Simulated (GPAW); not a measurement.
Runs of GPAW 26.7.0 on LiBr. It takes space group Fm-3m (No. 225, cubic). The conventional cell has a = 5.501 Å, b = 5.501 Å, c = 5.501 Å, α = 90.00°, β = 90.00°, γ = 90.00°. Br (site symmetry m-3m) is surrounded by 6 Li at 2.75 Å. Li (site symmetry m-3m) has 6 Br at 2.75 Å as nearest neighbours. 

```tsv
task	level	potentials or basis	spin	smearing	eigensolver	gap on the mesh (eV)	pressure (GPa)
single point	BLYP	PAW data sets generated in the run's folder for this functional, pw	off	gaussian 0.05 eV	davidson	5.10	1.6
single point	PBEsol	PAW data sets generated in the run's folder for this functional, pw	off	gaussian 0.1 eV	-	4.77	-1.2
single point	LDA	the program's PAW data sets (release 1.2.1) made for this functional, pw	collinear, ferromagnetic start	gaussian 0.05 eV	-	4.65	-2.5
single point	RPBE	the program's PAW data sets (release 1.2.1) made for this functional, pw	off	gaussian 0.02 eV	-	(a)	1.6
electron localisation function	PBEsol+D4	PAW data sets generated in the run's folder for this functional, pw	off	gaussian 0.05 eV	-	4.77	(b)
```

Alike in all rows: cell as given; k mesh 8 × 8 × 8; cutoff (eV) 800.

Estimate the missing entries.

(a) 5.15; (b) -1.8.

A k mesh can miss the band edges, and the runs leave out spin-orbit coupling on Br.

Runs at the PBE level aren't shown here.

Run times: 5 timed runs behind this (inputs of 2 atoms) took 11 to 20 s of wall time each (median 12 s), on one thread of Intel Xeon Platinum 8488C (Sapphire Rapids). For example: PBEsol single point, 11 s; BLYP single point, 11 s; RPBE single point, 12 s; LDA single point, 20 s. Each time covers all that its run computed. The hosts were shared with other jobs, which can slow a run.
